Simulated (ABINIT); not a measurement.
MoPt, 2 atoms in the cell. It takes space group P-6m2 (No. 187, hexagonal). The conventional cell has a = 2.821 Å, b = 2.821 Å, c = 4.527 Å, α = 90.00°, β = 90.00°, γ = 120.00°. Pt (site symmetry -6m2) has 6 Mo at 2.79 Å and 6 Pt at 2.82 Å as nearest neighbours. Around Mo (site symmetry -6m2) lie 6 Pt at 2.79 Å and 6 Mo at 2.82 Å. The cell comes from a database or a generator and needn't be the stable form of this composition.

- Program: ABINIT 10.8.3 (patched build)
- Task: phonons
- Functional: PBE
- Potentials or basis: JTH PAW PBE v2.0
- Cutoff: 354 eV
- k mesh: 12 × 12 × 8
- Occupations: fermi-dirac, width 0.2 eV
- Spin: no spin polarisation
- Stop of the response cycle (tolvrs): 1e-08
- Acoustic sum rule (asr): 2
- Fine-grid cutoff: 707.496 eV

Potentials or basis: JTH PAW PBE v2.0.

Run with:

```sh
$ abinit run.abi > log 2>&1
$ mrgddb < mrgddb.in > mrgddb.log 2>&1
$ anaddb anaddb.abi > anaddb.log 2>&1
```

Hardware: 1 thread of Intel(R) Xeon(R) Platinum 8488C (Sapphire Rapids) (shared host).

Question: Estimate the wall time of this run.

Answer: It took 9 min on 1 thread of Intel(R) Xeon(R) Platinum 8488C (Sapphire Rapids) (shared host), peak memory 0.56 GiB. Counts: scf iterations 77, mpi ranks 1, k points 95, bands 20, plane waves 494.
